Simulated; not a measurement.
# BaZn: equation of state

How stiff is BaZn, and at what volume does the pressure vanish? The cell is scaled evenly, atoms carried along, and solved with LAPW, PAW and all-electron datasets made for the crystal.

Computed with an electronic-structure code (DFT r²SCAN, scalar-relativistic, unless a step's input says otherwise).

## (1) Starting point

The structure is cubic, space group Pm-3m (No. 221). Conventional cell: a = 4.079 Å, b = 4.079 Å, c = 4.079 Å, α = 90.00°, β = 90.00°, γ = 90.00°. Ba (site symmetry m-3m) has 8 Zn at 3.53 Å as nearest neighbours. Zn (site symmetry m-3m) is surrounded by 8 Ba at 3.53 Å.

Structure file:

```cif
data_structure
_symmetry_space_group_name_H-M 'P 1'
_symmetry_Int_Tables_number 1
_cell_length_a 4.0785
_cell_length_b 4.0785
_cell_length_c 4.0785
_cell_angle_alpha 90.000
_cell_angle_beta 90.000
_cell_angle_gamma 90.000
_cell_volume 67.84
loop_
_atom_site_label
_atom_site_type_symbol
_atom_site_fract_x
_atom_site_fract_y
_atom_site_fract_z
_atom_site_occupancy
Ba1 Ba 0.00000 0.00000 0.00000 1
Zn1 Zn 0.50000 0.50000 0.50000 1
```

The cell is one relaxed in the Materials Project, used as it stands.

Atoms are numbered in the order of the input: Ba1, Zn2.

## (2) Volume × 0.96, LAPW

input.yaml reads:

```yaml
crystal:
  lattice:
    - [4.0233915378, 0.0, 0.0]
    - [0.0, 4.0233915378, 0.0]
    - [0.0, 0.0, 4.0233915378]
  atoms:
    - { symbol: Ba, position: [0.0, 0.0, 0.0] }
    - { symbol: Zn, position: [0.5, 0.5, 0.5] }
kpoints:
  mp_grid: { grid: [10, 10, 10] }
scf:
  occupations: { method: fermi_dirac, width: 0.03 }
hamiltonian:
  xc: r2scan
  pseudopotentials: { kind: all_electron, lapw: { basis_error: 0.00025 } }
output:
  forces: true
  stress: true
  eigenvalues: true
```

Standard output, cut to the lines that bear on the results:

```text
LAPW: plane waves up to 6.337 Å⁻¹, error target 2.5e-4 eV per atom; small_component_spin mean_spin; Zn in spheres of 1.776 Å, 20 of its electrons in bands, Dirac shells []; Ba in spheres of 1.708 Å, 28 of its electrons in bands, Dirac shells []
[...]
Pseudopotentials: kind: all_electron
Pseudopotential: Ba, LAPW, valence charge 28, Koelling and Harmon's equation, gaussian nucleus
Pseudopotential: Zn, LAPW, valence charge 20, Koelling and Harmon's equation, gaussian nucleus
Functional definition: r2SCAN
[...]
Crystal: 2 atoms, lattice volume = 65.129 Å³
Basis set: ecut = 153.00262595316414 eV, 257 PW (Γ), exchange–correlation at level 3
Bands: 29, of which v1, the nominal top of the filled ones, is band 24 counted from 1 (23 counted from 0)
Symmetry: 48 space group operations
Space group: Pm-3m (ITA 221), of the structure as read, at distance tolerance 4.0e-5 Å
k-points: 56 of 1000
[...]
SCF iter   1: F=—  HF=-270282.027572 eV  |F-HF|=—  |Δ(HF+E_count)|=         —  Δρ=4.87e-3  dr2=1.44e-2  dr2_τ=4.51e-2  ethr=2.97e-5  ⟨swp⟩=3.6  Hψ=11231  notcnv=0
[...]
the basis was enlarged: its passes take 1.9 MiB over the memory plan, 1 of 1 planned eigensolver slots
[...]
SCF iter  10: F=-270282.107734 eV  HF=-270282.107734 eV  |F-HF|=1.16e-9  |Δ(HF+E_count)|=   6.81e-9  Δρ=4.26e-6  dr2=1.78e-8  dr2_τ=1.10e-8  ethr=1.51e-10  ⟨swp⟩=2.8  Hψ=5334  notcnv=0
[...]
SCF converged after 10 iterations
Free energy (F): -270282.107734 eV
[...]
E sigma→0 (E₀):  -270282.105066 eV
Entropy (-TS):   -0.005335 eV (-2.668 meV/atom)
Fermi energy:    10.639996 eV
[...]
--- Forces (eV/Å), atoms counted from 1 ---
  atom   1  Ba    -0.00000000    -0.00000000     0.00000000
  atom   2  Zn     0.00000000     0.00000000    -0.00000000
[...]
--- Stress (GPa, compression-positive) ---
        1.022955       0.000000       0.000000
        0.000000       1.022955       0.000000
        0.000000       0.000000       1.022955
  P = ⅓ Tr σ = 1.0230 GPa (10.230 kbar)
--- Band table (eV; the first three rows and the last of 56) ---
[...]
```

Wall time 18 s (1 thread, shared host).

This run gives: pressure 1.02 GPa; no gap.

## (3) Volume × 0.96, PAW

input.yaml: that of step 2 with these lines changed.

```diff
@@ -14,3 +14,3 @@
   xc: r2scan
-  pseudopotentials: { kind: all_electron, lapw: { basis_error: 0.00025 } }
+  pseudopotentials: { kind: paw }
 output:
@@ -19 +19,2 @@
   eigenvalues: true
+  efg: { contact_densities: true }
```

Standard output, cut to the lines that bear on the results:

```text
Ba: output.efg is read without spin–orbit coupling, which moves field gradients at and beside such atoms by some per cent and up to a factor of two; PAW files take it under magnetization.noncollinear and magnetization.spin_orbit
[...]
Pseudopotentials: kind: paw
Pseudopotential: Ba, paw, valence charge 10, recommended cutoff 500 eV (meta_gga)
Pseudopotential: Zn, paw, valence charge 12, recommended cutoff 500 eV (meta_gga)
[... 1 set-up line as earlier in the session ...]
[...]
Crystal: 2 atoms, lattice volume = 65.129 Å³
Basis set: ecut = 500 eV, 1647 PW (Γ), exchange–correlation on 120×120×120 points (64 copies of the dense FFT grid, shifted against one another)
Bands: 15, of which v1, the nominal top of the filled ones, is band 11 counted from 1 (10 counted from 0)
[... 2 set-up lines as earlier in the session ...]
[...]
--- Forces (eV/Å), atoms counted from 1 ---
  atom   1  Ba    -0.00000000     0.00000000     0.00000000
  atom   2  Zn     0.00000000    -0.00000000    -0.00000000
[...]
--- Stress (GPa, compression-positive) ---
        1.019239       0.000000       0.000000
       -0.000000       1.019239       0.000000
        0.000000       0.000000       1.019239
  P = ⅓ Tr σ = 1.0192 GPa (10.192 kbar)
--- PAW observables at the nuclei: V_zz in 10²¹ V/m², potentials from the cell's mean, atoms counted from 1 ---
  atom   1  Ba V_zz =    -0.000000   η = 0.0000   by run symmetry: forbidden
            electrostatic potential = -9621.619945 V   contact ρ = 2064298.030876 e/Å³
  atom   2  Zn V_zz =    -0.000000   η = 0.0000   by run symmetry: forbidden
            electrostatic potential = -3944.500808 V   contact ρ = 166485.075329 e/Å³
--- Band table (eV; the first three rows and the last of 56) ---
  k-point 0: bands = ["-20.9733", "-5.5353", "-5.5353", "-5.5353", "0.9345", "0.9345", "1.0191", "1.0191", "1.0191", "2.5818", "8.9833", "8.9833", "12.1297", "12.1297", "12.1297"]
[...]
```

Run time: 7.9 s. Hardware: 1 thread, shared host.

This run gives: pressure 1.02 GPa; no gap.

## (4) Volume × 0.96, crystal datasets

input.yaml: that of step 3 with these lines changed.

```diff
@@ -14,3 +14,3 @@
   xc: r2scan
-  pseudopotentials: { kind: paw }
+  pseudopotentials: { kind: all_electron, datasets: crystal }
 output:
```

Standard output, cut to the lines that bear on the results:

```text
[...]
Ba: output.efg is read without spin–orbit coupling, which moves field gradients at and beside such atoms by some per cent and up to a factor of two; PAW files take it under magnetization.noncollinear and magnetization.spin_orbit
[...]
[... 1 set-up line as earlier in the session ...]
Pseudopotential: Ba, paw, valence charge 10, recommended cutoff 240 eV (normal), Koelling and Harmon's equation, gaussian nucleus
Pseudopotential: Zn, paw, valence charge 12, recommended cutoff 240 eV (normal), Koelling and Harmon's equation, gaussian nucleus
[... 1 set-up line as earlier in the session ...]
[...]
Crystal: 2 atoms, lattice volume = 65.129 Å³
Basis set: ecut = 240 eV, 515 PW (Γ), exchange–correlation on 81×81×81 points (27 copies of the dense FFT grid, shifted against one another)
Bands: 15, of which v1, the nominal top of the filled ones, is band 11 counted from 1 (10 counted from 0)
[...]
--- Forces (eV/Å), atoms counted from 1 ---
  atom   1  Ba    -0.00000000    -0.00000000     0.00000000
  atom   2  Zn     0.00000000    -0.00000000    -0.00000000
[...]
--- Stress (GPa, compression-positive) ---
        1.024029      -0.000000       0.000000
        0.000000       1.024029       0.000000
        0.000000       0.000000       1.024029
  P = ⅓ Tr σ = 1.0240 GPa (10.240 kbar)
--- PAW observables at the nuclei: V_zz in 10²¹ V/m², potentials from the cell's mean, atoms counted from 1 ---
  atom   1  Ba V_zz =    +0.000000   η = 0.0000   by run symmetry: forbidden
            electrostatic potential = -9622.118906 V   contact ρ = 2061526.297386 e/Å³
  atom   2  Zn V_zz =    -0.000000   η = 0.0000   by run symmetry: forbidden
            electrostatic potential = -3944.415076 V   contact ρ = 166455.143562 e/Å³
--- Band table (eV; the first three rows and the last of 56) ---
  k-point 0: bands = ["-18.5290", "-3.0908", "-3.0908", "-3.0908", "3.3902", "3.3902", "3.4750", "3.4750", "3.4750", "5.0237", "11.4243", "11.4243", "14.5713", "14.5713"]
[...]
```

It took 18 s on 1 thread, shared host.

In short: pressure 1.02 GPa; no gap.

## (5) Volume × 0.98, LAPW

input.yaml reads:

```yaml
crystal:
  lattice:
    - [4.0511399425, 0.0, 0.0]
    - [0.0, 4.0511399425, 0.0]
    - [0.0, 0.0, 4.0511399425]
  atoms:
    - { symbol: Ba, position: [0.0, 0.0, 0.0] }
    - { symbol: Zn, position: [0.5, 0.5, 0.5] }
kpoints:
  mp_grid: { grid: [10, 10, 10] }
scf:
  occupations: { method: fermi_dirac, width: 0.03 }
hamiltonian:
  xc: r2scan
  pseudopotentials: { kind: all_electron, lapw: { basis_error: 0.00025 } }
output:
  forces: true
  stress: true
  eigenvalues: true
```

Standard output, cut to the lines that bear on the results:

```text
LAPW: plane waves up to 6.286 Å⁻¹, error target 2.5e-4 eV per atom; small_component_spin mean_spin; Zn in spheres of 1.788 Å, 20 of its electrons in bands, Dirac shells []; Ba in spheres of 1.721 Å, 28 of its electrons in bands, Dirac shells []
[...]
[... 4 set-up lines as earlier in the session ...]
[...]
Crystal: 2 atoms, lattice volume = 66.486 Å³
Basis set: ecut = 150.56279149878944 eV, 257 PW (Γ), exchange–correlation at level 3
Bands: 29, of which v1, the nominal top of the filled ones, is band 24 counted from 1 (23 counted from 0)
[... 1 set-up line as earlier in the session ...]
Space group: Pm-3m (ITA 221), of the structure as read, at distance tolerance 4.1e-5 Å
k-points: 56 of 1000
[...]
the basis was enlarged: its passes take 2.0 MiB over the memory plan, 1 of 1 planned eigensolver slots
[...]
SCF iter  10: F=-270282.114130 eV  HF=-270282.114130 eV  |F-HF|=1.16e-9  |Δ(HF+E_count)|=   1.17e-8  Δρ=4.25e-6  dr2=1.84e-8  dr2_τ=1.13e-8  ethr=1.51e-10  ⟨swp⟩=2.8  Hψ=5332  notcnv=0
[...]
SCF converged after 10 iterations
Free energy (F): -270282.114130 eV
[...]
E sigma→0 (E₀):  -270282.111458 eV
Entropy (-TS):   -0.005345 eV (-2.672 meV/atom)
Fermi energy:    10.384150 eV
[...]
--- Forces (eV/Å), atoms counted from 1 ---
  atom   1  Ba    -0.00000000     0.00000000    -0.00000000
  atom   2  Zn    -0.00000000     0.00000000     0.00000000
[...]
--- Stress (GPa, compression-positive) ---
        0.497519      -0.000000       0.000000
       -0.000000       0.497519       0.000000
        0.000000       0.000000       0.497519
  P = ⅓ Tr σ = 0.4975 GPa (4.975 kbar)
--- Band table (eV; the first three rows and the last of 56) ---
[...]
```

It took 18 s on 1 thread, shared host.

Result: pressure 0.50 GPa; no gap.

## (6) Volume × 0.98, PAW

input.yaml: that of step 5 with these lines changed.

```diff
@@ -14,3 +14,3 @@
   xc: r2scan
-  pseudopotentials: { kind: all_electron, lapw: { basis_error: 0.00025 } }
+  pseudopotentials: { kind: paw }
 output:
@@ -19 +19,2 @@
   eigenvalues: true
+  efg: { contact_densities: true }
```

Standard output, cut to the lines that bear on the results:

```text
Ba: output.efg is read without spin–orbit coupling, which moves field gradients at and beside such atoms by some per cent and up to a factor of two; PAW files take it under magnetization.noncollinear and magnetization.spin_orbit
[...]
[... 4 set-up lines as earlier in the session ...]
[...]
Crystal: 2 atoms, lattice volume = 66.486 Å³
Basis set: ecut = 500 eV, 1743 PW (Γ), exchange–correlation on 120×120×120 points (64 copies of the dense FFT grid, shifted against one another)
Bands: 15, of which v1, the nominal top of the filled ones, is band 11 counted from 1 (10 counted from 0)
[... 2 set-up lines as earlier in the session ...]
[...]
--- Forces (eV/Å), atoms counted from 1 ---
  atom   1  Ba    -0.00000000     0.00000000     0.00000000
  atom   2  Zn     0.00000000    -0.00000000     0.00000000
[...]
--- Stress (GPa, compression-positive) ---
        0.493875      -0.000000       0.000000
        0.000000       0.493875       0.000000
        0.000000       0.000000       0.493875
  P = ⅓ Tr σ = 0.4939 GPa (4.939 kbar)
--- PAW observables at the nuclei: V_zz in 10²¹ V/m², potentials from the cell's mean, atoms counted from 1 ---
  atom   1  Ba V_zz =    +0.000000   η = 0.0000   by run symmetry: forbidden
            electrostatic potential = -9621.304456 V   contact ρ = 2064297.365144 e/Å³
  atom   2  Zn V_zz =    -0.000000   η = 0.0000   by run symmetry: forbidden
            electrostatic potential = -3944.254477 V   contact ρ = 166484.671481 e/Å³
--- Band table (eV; the first three rows and the last of 56) ---
  k-point 0: bands = ["-21.2180", "-5.7906", "-5.7906", "-5.7906", "0.7456", "0.7456", "0.8251", "0.8251", "0.8251", "2.4137", "8.7869", "8.7869", "11.8609", "11.8609", "11.8609"]
[...]
```

Run time: 8.2 s. Hardware: 1 thread, shared host.

Result: pressure 0.49 GPa; no gap.

(Part 1 of 2 ends here.)
